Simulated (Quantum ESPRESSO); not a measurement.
# MnRh (Pm-3m) in Quantum ESPRESSO: a series of runs

Runs on MnRh. Level: PBEsol. Tasks: single point.

Program: Quantum ESPRESSO 7.5. These are calculated values, not measurements. Logs are shortened: lines on timing, memory, paths and dates and some standing lists are left out, and cuts for length are marked.

### 1 The structure

Symmetry: Pm-3m, No. 221, cubic system. Conventional cell: a = 3.044 Å, b = 3.044 Å, c = 3.044 Å, α = 90.00°, β = 90.00°, γ = 90.00°. Rh (site symmetry m-3m) has 8 Mn at 2.64 Å as nearest neighbours. Around Mn (site symmetry m-3m) lie 8 Rh at 2.64 Å.

### 2 Single point, PBEsol

Contents of pw.in:

```
&CONTROL
  calculation = 'scf'
  prefix = 'pwscf'
  outdir = './tmp'
  pseudo_dir = './pseudo'
  tprnfor = .true.
  tstress = .true.
  disk_io = 'nowf'
/
&SYSTEM
  ibrav = 0
  nat = 2
  ntyp = 2
  ecutwfc = 45
  ecutrho = 360
  nbnd = 22
  occupations = 'smearing'
  smearing = 'fd'
  degauss = 0.00367493
/
&ELECTRONS
  conv_thr = 4d-10
  electron_maxstep = 120
  mixing_beta = 0.5
/
ATOMIC_SPECIES
Rh   102.9055 rh_pbesol_v1.4.uspp.F.UPF
Mn    54.9380 mn_pbesol_v1.5.uspp.F.UPF
CELL_PARAMETERS angstrom
   3.0440000000    0.0000000000    0.0000000000
   0.0000000000    3.0440000000    0.0000000000
   0.0000000000    0.0000000000    3.0440000000
ATOMIC_POSITIONS angstrom
Rh     1.5220000000    1.5220000000    1.5220000000
Mn     0.0000000000    0.0000000000    0.0000000000
K_POINTS automatic
9 9 9 0 0 0
```

Potentials or basis: GBRV 1.5 PBEsol.

On the command line:

```sh
$ OMP_NUM_THREADS=1 mpirun -n 2 pw.x -nk 2 -in pw.in > pw.out
```

pw.out:

```text
This program is part of the open-source Quantum ESPRESSO suite
     for quantum simulation of materials; please cite
[... 6 lines left out ...]
     using ibrav=0 with symmetry is DISCOURAGED, use correct ibrav instead

     K-points division:     npool     =       2
     Subspace diagonalization in iterative solution of the eigenvalue problem:
     a serial algorithm will be used

     G-vector sticks info
     --------------------
     sticks:   dense  smooth     PW     G-vecs:    dense   smooth      PW
     Sum         949     481    145                21975     7809    1357

     Using Slab Decomposition

     bravais-lattice index     =            0
     lattice parameter (alat)  =       5.7523  a.u.
     unit-cell volume          =     190.3402 (a.u.)^3
     number of atoms/cell      =            2
     number of atomic types    =            2
     number of electrons       =        30.00
     number of Kohn-Sham states=           22
     kinetic-energy cutoff     =      45.0000  Ry
     charge density cutoff     =     360.0000  Ry
     scf convergence threshold =      4.0E-10
     mixing beta               =       0.5000
     number of iterations used =            8  plain     mixing
     Exchange-correlation= SLA  PW   PSX  PSC
                           (   1   4  10   8   0   0   0)

     celldm(1)=   5.752326  celldm(2)=   0.000000  celldm(3)=   0.000000
     celldm(4)=   0.000000  celldm(5)=   0.000000  celldm(6)=   0.000000

     crystal axes: (cart. coord. in units of alat)
               a(1) = (   1.000000   0.000000   0.000000 )
               a(2) = (   0.000000   1.000000   0.000000 )
               a(3) = (   0.000000   0.000000   1.000000 )

     reciprocal axes: (cart. coord. in units 2 pi/alat)
               b(1) = (  1.000000  0.000000  0.000000 )
               b(2) = (  0.000000  1.000000  0.000000 )
               b(3) = (  0.000000  0.000000  1.000000 )

     PseudoPot. # 1 for Rh read from file:
     rh_pbesol_v1.4.uspp.F.UPF
     Pseudo is Ultrasoft + core correction, Zval = 15.0
     Generated by new atomic code, or converted to UPF format
     Using radial grid of  969 points,  7 beta functions with:
                l(1) =   0
                l(2) =   0
                l(3) =   1
                l(4) =   1
                l(5) =   2
                l(6) =   2
                l(7) =   2
     Q(r) pseudized with  8 coefficients,  rinner =    1.200   1.200   1.200
                                                       1.200   1.200

     PseudoPot. # 2 for Mn read from file:
     mn_pbesol_v1.5.uspp.F.UPF
     Pseudo is Ultrasoft + core correction, Zval = 15.0
     Generated by new atomic code, or converted to UPF format
     Using radial grid of  859 points,  6 beta functions with:
                l(1) =   0
                l(2) =   0
                l(3) =   1
                l(4) =   1
                l(5) =   2
                l(6) =   2
     Q(r) pseudized with  8 coefficients,  rinner =    0.950   0.950   0.950
                                                       0.950   0.950

     atomic species   valence    mass     pseudopotential
     Rh               15.00   102.90550     Rh( 1.00)
     Mn               15.00    54.93800     Mn( 1.00)

     48 Sym. Ops., with inversion, found

   Cartesian axes

     site n.     atom                  positions (alat units)
         1        Rh     tau(   1) = (   0.5000000   0.5000000   0.5000000  )
         2        Mn     tau(   2) = (   0.0000000   0.0000000   0.0000000  )

     number of k points=    35  Fermi-Dirac smearing, width (Ry)=  0.0037
                       cart. coord. in units 2pi/alat
        k(    1) = (   0.0000000   0.0000000   0.0000000), wk =   0.0027435
        k(    2) = (   0.0000000   0.0000000   0.1111111), wk =   0.0164609
        k(    3) = (   0.0000000   0.0000000   0.2222222), wk =   0.0164609
        k(    4) = (   0.0000000   0.0000000   0.3333333), wk =   0.0164609
        k(    5) = (   0.0000000   0.0000000   0.4444444), wk =   0.0164609
        k(    6) = (   0.0000000   0.1111111   0.1111111), wk =   0.0329218
[... 27 lines left out ...]
        k(   34) = (   0.3333333   0.4444444   0.4444444), wk =   0.0658436
        k(   35) = (   0.4444444   0.4444444   0.4444444), wk =   0.0219479

     Dense  grid:    21975 G-vectors     FFT dimensions: (  36,  36,  36)

     Smooth grid:     7809 G-vectors     FFT dimensions: (  25,  25,  25)

     Check: negative core charge=   -0.000011

     Initial potential from superposition of free atoms

     starting charge      28.9998, renormalised to      30.0000

     negative rho (up, down):  5.511E-02 0.000E+00
     Starting wfcs are   25 randomized atomic wfcs

     Self-consistent Calculation

     iteration #  1     ecut=    45.00 Ry     beta= 0.50
     Davidson diagonalization with overlap
     ethr =  1.00E-02,  avg # of iterations =  3.4

     negative rho (up, down):  5.582E-02 0.000E+00

     total energy              =    -380.98526144 Ry
     estimated scf accuracy    <       2.64975908 Ry

     iteration #  2     ecut=    45.00 Ry     beta= 0.50
     Davidson diagonalization with overlap
     ethr =  8.83E-03,  avg # of iterations =  3.3

     negative rho (up, down):  5.739E-02 0.000E+00

     total energy              =    -380.06014583 Ry
     estimated scf accuracy    <      25.34190056 Ry

     iteration #  3     ecut=    45.00 Ry     beta= 0.50
     Davidson diagonalization with overlap
     ethr =  8.83E-03,  avg # of iterations =  2.0

     negative rho (up, down):  5.677E-02 0.000E+00

     total energy              =    -381.99010569 Ry
     estimated scf accuracy    <       2.07195576 Ry

     iteration #  4     ecut=    45.00 Ry     beta= 0.50
     Davidson diagonalization with overlap
     ethr =  6.91E-03,  avg # of iterations =  1.0

     negative rho (up, down):  5.677E-02 0.000E+00

     total energy              =    -382.15533351 Ry
     estimated scf accuracy    <       0.04854439 Ry

     iteration #  5     ecut=    45.00 Ry     beta= 0.50
     Davidson diagonalization with overlap
     ethr =  1.62E-04,  avg # of iterations =  1.1

     negative rho (up, down):  5.663E-02 0.000E+00

     total energy              =    -382.15798018 Ry
     estimated scf accuracy    <       0.00216210 Ry
[... 28 lines left out ...]
     iteration #  9     ecut=    45.00 Ry     beta= 0.50
     Davidson diagonalization with overlap
     ethr =  3.29E-09,  avg # of iterations =  3.3

     negative rho (up, down):  5.647E-02 0.000E+00

     total energy              =    -382.15815109 Ry
     estimated scf accuracy    <       0.00000015 Ry

     iteration # 10     ecut=    45.00 Ry     beta= 0.50
     Davidson diagonalization with overlap
     ethr =  4.85E-10,  avg # of iterations =  2.2

     negative rho (up, down):  5.647E-02 0.000E+00

     total energy              =    -382.15815109 Ry
     estimated scf accuracy    <       0.00000013 Ry

     iteration # 11     ecut=    45.00 Ry     beta= 0.50
     Davidson diagonalization with overlap
     ethr =  4.28E-10,  avg # of iterations =  1.0

     negative rho (up, down):  5.647E-02 0.000E+00

     total energy              =    -382.15815109 Ry
     estimated scf accuracy    <          4.2E-09 Ry

     iteration # 12     ecut=    45.00 Ry     beta= 0.50
     Davidson diagonalization with overlap
     ethr =  1.40E-11,  avg # of iterations =  1.5

     negative rho (up, down):  5.647E-02 0.000E+00

     End of self-consistent calculation

          k = 0.0000 0.0000 0.0000 (   949 PWs)   bands (ev):

   -61.4464 -30.3131 -30.3131 -30.3131 -28.8121 -28.8121 -28.8121   9.9194
    12.7820  12.7820  15.4894  15.4894  15.4894  17.5534  17.5534  18.6378
    18.6378  18.6378  26.4050  26.4050  26.4050  33.7144

          k = 0.0000 0.0000 0.1111 (   973 PWs)   bands (ev):

   -61.4460 -30.3169 -30.3107 -30.3107 -28.8270 -28.8134 -28.8134  10.1574
    12.8870  12.9237  15.4638  15.4638  15.5647  17.4127  17.6068  18.3713
    18.3713  18.5433  25.2646  26.9574  26.9574  34.1117

          k = 0.0000 0.0000 0.2222 (   976 PWs)   bands (ev):

   -61.4450 -30.3263 -30.3043 -30.3043 -28.8648 -28.8169 -28.8169  10.8319
    13.1868  13.2909  15.4055  15.4055  15.7801  17.0210  17.7529  17.7851
    17.7851  18.2796  23.0469  28.3927  28.3927  33.1372

          k = 0.0000 0.0000 0.3333 (   972 PWs)   bands (ev):

   -61.4439 -30.3367 -30.2970 -30.2970 -28.9077 -28.8208 -28.8208  11.8013
    13.6246  13.7009  15.3538  15.3538  16.0973  16.4768  17.2137  17.2137
    17.9077  17.9720  20.8630  30.3490  30.3490  32.7021

          k = 0.0000 0.0000 0.4444 (   968 PWs)   bands (ev):

   -61.4431 -30.3434 -30.2922 -30.2922 -28.9358 -28.8235 -28.8235  12.7032
    13.8803  14.0334  15.3320  15.3320  15.9976  16.4043  16.8717  16.8717
    17.5650  18.3427  19.2145  32.4402  32.5405  32.5405

          k = 0.0000 0.1111 0.1111 (   969 PWs)   bands (ev):

   -61.4456 -30.3201 -30.3100 -30.3084 -28.8336 -28.8215 -28.8145  10.3885
    12.9982  13.0535  15.3263  15.4192  15.7378  17.4032  17.5655  17.9590
    18.1158  18.6756  25.5275  25.9956  27.4426  33.6246

          k = 0.0000 0.1111 0.2222 (   963 PWs)   bands (ev):

   -61.4446 -30.3294 -30.3072 -30.3026 -28.8656 -28.8266 -28.8172  11.0380
    13.2694  13.4260  15.1964  15.3183  15.9476  17.1263  17.4113  17.5798
    17.6935  18.5744  23.4147  27.0780  28.7496  33.2487

          k = 0.0000 0.1111 0.3333 (   968 PWs)   bands (ev):

   -61.4434 -30.3400 -30.3039 -30.2960 -28.9045 -28.8296 -28.8204  11.9564
    13.6154  13.8420  15.1328  15.2519  15.9881  16.7097  17.1261  17.1651
    17.9246  18.2628  21.1484  28.6820  30.5977  32.6723
[... 133 lines left out ...]
          k = 0.2222 0.4444 0.4444 (   983 PWs)   bands (ev):

   -61.4381 -30.3573 -30.3567 -30.3080 -28.9005 -28.8990 -28.8572  12.8675
    13.8940  14.0044  14.0283  16.2034  16.2747  17.4031  17.4892  17.7688
    18.0404  21.2862  21.9726  25.3174  26.1999  29.8876

          k = 0.3333 0.3333 0.3333 (   979 PWs)   bands (ev):

   -61.4384 -30.3411 -30.3334 -30.3334 -28.8892 -28.8892 -28.8811  13.3713
    13.9549  13.9549  14.8329  15.0580  15.0580  17.5255  17.5255  17.8747
    17.8747  20.4760  24.9054  24.9054  26.3179  30.2855

          k = 0.3333 0.3333 0.4444 (   972 PWs)   bands (ev):

   -61.4376 -30.3493 -30.3380 -30.3257 -28.9064 -28.8947 -28.8812  13.2848
    13.8007  13.9443  14.9378  15.0137  15.7776  17.4286  17.5076  17.8307
    18.0065  21.6079  23.1000  26.6451  26.8467  28.3626

          k = 0.3333 0.4444 0.4444 (   977 PWs)   bands (ev):

   -61.4369 -30.3456 -30.3442 -30.3248 -28.9089 -28.9089 -28.8912  13.2760
    13.7754  13.7865  14.8099  15.7632  15.7648  17.4206  17.4389  17.9252
    18.0277  22.7682  23.7426  25.4995  26.4470  27.9436

          k = 0.4444 0.4444 0.4444 (   979 PWs)   bands (ev):

   -61.4361 -30.3385 -30.3355 -30.3355 -28.9155 -28.9155 -28.9123  13.5265
    13.6416  13.6416  15.5289  15.5289  15.5439  17.4092  17.4092  18.0305
    18.0305  24.1820  25.5521  25.5521  26.1102  27.6814

     the Fermi energy is    17.5558 ev

!    total energy              =    -382.15815109 Ry
     estimated scf accuracy    <          4.0E-10 Ry
     smearing contrib. (-TS)   =      -0.00414510 Ry
     internal energy E=F+TS    =    -382.15400599 Ry

     The total energy is F=E-TS. E is the sum of the following terms:
     one-electron contribution =    -122.51470149 Ry
     hartree contribution      =      80.85486646 Ry
     xc contribution           =     -55.79977772 Ry
     ewald contribution        =    -284.69439323 Ry

     convergence has been achieved in  12 iterations

     negative rho (up, down):  5.647E-02 0.000E+00

     Forces acting on atoms (cartesian axes, Ry/au):

     atom    1 type  1   force =     0.00000000    0.00000000    0.00000000
     atom    2 type  2   force =     0.00000000    0.00000000    0.00000000

     Total force =     0.000000     Total SCF correction =     0.000000

     Computing stress (Cartesian axis) and pressure

     negative rho (up, down):  5.647E-02 0.000E+00
          total   stress  (Ry/bohr**3)                   (kbar)     P=     -275.36
  -0.00187188   0.00000000   0.00000000         -275.36        0.00        0.00
   0.00000000  -0.00187188   0.00000000            0.00     -275.36        0.00
   0.00000000   0.00000000  -0.00187188            0.00        0.00     -275.36

=------------------------------------------------------------------------------=
   JOB DONE.
=------------------------------------------------------------------------------=
```

Wall time 9.3 s (2 MPI ranks of Arm Neoverse V1, shared host); peak memory 0.28 GiB.

Results:

| Item | Value |
| --- | --- |
| Free energy | -5199.5265 eV |
| Pressure | -27.5 GPa |
| Band gap on the k mesh | none (metal or under the smearing width) |

Spin polarisation is off, so any magnetic state and its effect on volume and gap are missing.

### 3 Single point, PBEsol, collinear spin, ferromagnetic start

pw.in, as its differences from that of step 2:

```diff
@@ -15,3 +15,3 @@
   ecutrho = 360
-  nbnd = 22
+  nbnd = 25
   occupations = 'smearing'
@@ -19,2 +19,5 @@
   degauss = 0.00367493
+  nspin = 2
+  starting_magnetization(1) = 0.04
+  starting_magnetization(2) = 0.2667
 /
@@ -23,3 +26,3 @@
   electron_maxstep = 120
-  mixing_beta = 0.5
+  mixing_beta = 0.3
 /
```

Potentials or basis: GBRV 1.5 PBEsol.

On the command line:

```sh
$ OMP_NUM_THREADS=1 mpirun -n 2 pw.x -nk 2 -in pw.in > pw.out
```

Run time: 17 s. Hardware: 2 MPI ranks of Arm Neoverse V1, shared host; peak memory 0.3 GiB.

The run converged. Its results:

| Item | Value |
| --- | --- |
| Free energy | -5200.7801 eV |
| Pressure | -10.0 GPa |
| Band gap on the k mesh | none (metal or under the smearing width) |
| Net moment | 4.08 μB per cell |
| Absolute moment | 4.13 μB per cell |
| Site moments | Rh +0.50; Mn +3.48 μB |
| Valence electrons inside the program's atomic spheres | Rh 13.04; Mn 13.47 |

Levels at points of the mesh, in eV from the Fermi level:
Spin up:
| k point | band 14 | band 15 | band 16 | band 17 | band 18 | band 19 | band 20 | band 21 |
| --- | --- | --- | --- | --- | --- | --- | --- | --- |
| (0.00, 0.00, 0.00) | -1.08 | -1.08 | 0.28 | 0.28 | 0.28 | 8.52 | 8.52 | 8.52 |
Spin down:
| k point | band 10 | band 11 | band 12 | band 13 | band 14 | band 15 | band 16 | band 17 |
| --- | --- | --- | --- | --- | --- | --- | --- | --- |
| (0.00, 0.00, 0.00) | -4.19 | -1.42 | -1.42 | -1.42 | 1.65 | 1.65 | 2.63 | 2.63 |

### 4 Single point, PBEsol, collinear spin, antiferromagnetic start

pw.in, as its differences from that of step 3:

```diff
@@ -21,3 +21,3 @@
   starting_magnetization(1) = 0.04
-  starting_magnetization(2) = 0.2667
+  starting_magnetization(2) = -0.2667
 /
```

On the command line:

```sh
$ OMP_NUM_THREADS=1 mpirun -n 2 pw.x -nk 2 -in pw.in > pw.out
```

It took 18 s on 2 MPI ranks of Arm Neoverse V1, shared host; peak memory 0.3 GiB.

The run converged. Its results:

* Free energy: -5200.7801 eV
* Pressure: -10.0 GPa
* Band gap on the k mesh: none (metal or under the smearing width)
* Net moment: -4.08 μB per cell
* Absolute moment: 4.13 μB per cell
* Site moments: Rh -0.50; Mn -3.48 μB
* Valence electrons inside the program's atomic spheres: Rh 13.04; Mn 13.47

Levels at points of the mesh, in eV from the Fermi level:
Spin up:
```
           k point  band 11  band 12  band 13  band 14  band 15  band 16
(0.00, 0.00, 0.00)    -1.42    -1.42    -1.42     1.65     1.65     2.63
```
Spin down:
```
           k point  band 15  band 16  band 17  band 18  band 19  band 20
(0.00, 0.00, 0.00)    -1.08     0.28     0.28     0.28     8.52     8.52
```

### 5 Single point, PBEsol, collinear spin, ferrimagnetic start

pw.in, as its differences from that of step 4:

```diff
@@ -21,3 +21,3 @@
   starting_magnetization(1) = 0.04
-  starting_magnetization(2) = -0.2667
+  starting_magnetization(2) = -0.1333
 /
```

On the command line:

```sh
$ OMP_NUM_THREADS=1 mpirun -n 2 pw.x -nk 2 -in pw.in > pw.out
```

Run time: 20 s. Hardware: 2 MPI ranks of Arm Neoverse V1, shared host; peak memory 0.3 GiB.

The run converged. Its results:

```yaml
Free_energy: -5200.7801 eV
Pressure: -10.0 GPa
Band_gap_on_the_k_mesh: none (metal or under the smearing width)
Net_moment: -4.08 μB per cell
Absolute_moment: 4.13 μB per cell
Site_moments: Rh -0.50; Mn -3.48 μB
Valence_electrons_inside_the_program's_atomic_spheres: Rh 13.04; Mn 13.47
```

Levels at points of the mesh, in eV from the Fermi level:
Spin up:
```csv
k point,band 9,band 10,band 11,band 12,band 13,band 14,band 15,band 16,band 17,band 18
"(0.00, 0.00, 0.00)",-4.19,-4.19,-1.42,-1.42,-1.42,1.65,1.65,2.63,2.63,2.63
```
Spin down:
| k point | band 14 | band 15 | band 16 | band 17 | band 18 | band 19 | band 20 | band 21 |
| --- | --- | --- | --- | --- | --- | --- | --- | --- |
| (0.00, 0.00, 0.00) | -1.08 | -1.08 | 0.28 | 0.28 | 0.28 | 8.52 | 8.52 | 8.52 |

### 6 Single point, PBEsol, collinear spin, random start

pw.in, as its differences from that of step 5:

```diff
@@ -20,4 +20,4 @@
   nspin = 2
-  starting_magnetization(1) = 0.04
-  starting_magnetization(2) = -0.1333
+  starting_magnetization(1) = -0.0033
+  starting_magnetization(2) = -0.122
 /
```

Potentials or basis: GBRV 1.5 PBEsol.

On the command line:

```sh
$ OMP_NUM_THREADS=1 mpirun -n 2 pw.x -nk 2 -in pw.in > pw.out
```

Wall time 21 s (2 MPI ranks of Arm Neoverse V1, shared host); peak memory 0.3 GiB.

The run converged. Its results:

* Free energy: -5200.7801 eV
* Pressure: -10.0 GPa
* Band gap on the k mesh: none (metal or under the smearing width)
* Net moment: -4.08 μB per cell
* Absolute moment: 4.13 μB per cell
* Site moments: Rh -0.50; Mn -3.48 μB
* Valence electrons inside the program's atomic spheres: Rh 13.04; Mn 13.47

Levels at points of the mesh, in eV from the Fermi level:
Spin up:
```csv
k point,band 11,band 12,band 13,band 14,band 15,band 16
"(0.00, 0.00, 0.00)",-1.42,-1.42,-1.42,1.65,1.65,2.63
```
Spin down:
```csv
k point,band 13,band 14,band 15,band 16,band 17,band 18,band 19,band 20,band 21,band 22
"(0.00, 0.00, 0.00)",-2.64,-1.08,-1.08,0.28,0.28,0.28,8.52,8.52,8.52,15.67
```

### 7 The runs side by side

```csv
spin,mixing beta,gap on the mesh (eV),pressure (GPa),moment (μB)
off,0.5,none,-27.5,-
"collinear, ferromagnetic start",0.3,none,-10.0,4.08
"collinear, antiferromagnetic start",0.3,none,-10.0,4.08
"collinear, ferrimagnetic start",0.3,none,-10.0,4.08
"collinear, random start",0.3,none,-10.0,4.08
```

Alike in all rows: task single point; level PBEsol; potentials or basis GBRV 1.5 PBEsol; cell as given; k mesh 9 × 9 × 9; cutoff (eV) 612; smearing fermi-dirac 0.05 eV.

Every run on the cell as given and a fine mesh finds a metal.

Absolute energies hang on the potentials; compare differences alone.
